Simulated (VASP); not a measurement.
Input of a VASP 6.6.1 run:

Contents of INCAR:

```
PREC     = Accurate       # precision mode
ENCUT    = 520            # plane-wave cutoff, eV
EDIFF    = 1E-7           # SCF threshold, eV
ISMEAR   = -1             # smearing method
SIGMA    = 0.05           # smearing width, eV
LREAL    = F              # projectors in reciprocal space
LASPH    = T              # aspherical terms in the spheres
NELM     = 100            # most SCF steps
ALGO     = Normal         # electronic algorithm
ISIF     = 2              # what is computed and relaxed
LWAVE    = F              # write WAVECAR
LCHARG   = F              # write CHGCAR
GGA      = PE             # functional
NBANDS   = 15             # bands
```

File KPOINTS:

```
Automatic mesh
0
Gamma
  8 8 8
```

File POSCAR:

```
BaO
1.0
    0.0000000000      2.7500000000      2.7500000000
    2.7500000000      0.0000000000      2.7500000000
    2.7500000000      2.7500000000      0.0000000000
Ba O
1 1
Direct
    0.0000000000      0.0000000000      0.0000000000
    0.5000000000      0.5000000000      0.5000000000
```

Potentials or basis: VASP PAW PBE potentials, release 64 (Ba_sv, O).

Launch:

```bash
$ cat potpaw_PBE.64/Ba_sv/POTCAR potpaw_PBE.64/O/POTCAR > POTCAR
$ mpirun -np 1 vasp_std > vasp.out
```

(1) Predict the band gap on the k mesh.

(2) What does it give for the pressure?

Results:

(1) 1.90 eV, direct.

(2) 4.9 GPa.

Caveat: spin-orbit coupling is left out, which moves the levels of the heavy elements.

The PBE single point behind this (2 atoms in its input) took 16 s of wall time on one MPI rank of Intel Xeon Platinum 8559C (Emerald Rapids). The host was shared with other jobs, which can slow a run.
